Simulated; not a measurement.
EuZn (Pm-3m), the program, DFT, PBE, all-electron LAPW, Dirac equation with spin-orbit coupling.

Command: `dft run input.yaml --threads 2 --pin off --max-ram 5120MiB --backend cpu --events-out ev --progress --plain --runs-dir out`

```yaml
crystal:
  lattice:
    - [3.808, 0.0, 0.0]
    - [0.0, 3.808, 0.0]
    - [0.0, 0.0, 3.808]
  atoms:
    - { symbol: Eu, position: [0.0, 0.0, 0.0], spin: 6.8, spin_axis: [1.0, 0.0, 0.0] }
    - { symbol: Zn, position: [0.5, 0.5, 0.5] }
magnetization:
  noncollinear: true
  spin_orbit: true
  spin_spiral: { q: [0.3, 0.3, 0.3] }
kpoints:
  mp_grid: { grid: [10, 10, 10], shift: [0.5, 0.5, 0.5] }
scf:
  occupations: { method: fermi_dirac, width: 0.08 }
  max_iter: 50
hamiltonian:
  xc: pbe
  pseudopotentials: { kind: all_electron, lapw: { basis_error: 0.001 } }
output:
  eigenvalues: false
```

Output:

```
Error: magnetization.spin_spiral with magnetization.spin_orbit: true — spin–orbit coupling ties the spin to the crystal's axes, so that no translation beside a turn of the spin leaves the Hamiltonian invariant and a spiral has no cell of its own; drop magnetization.spin_orbit, or run a supercell in which the spiral closes
```

Q: What is wrong with this input?

A: The generalised Bloch theorem holds only without spin–orbit coupling.

Timing: the run behind this (2 atoms in its input) lasted 0.03 s of wall time on 2 threads of Arm Neoverse V1. The host was shared, and the program was a development build.
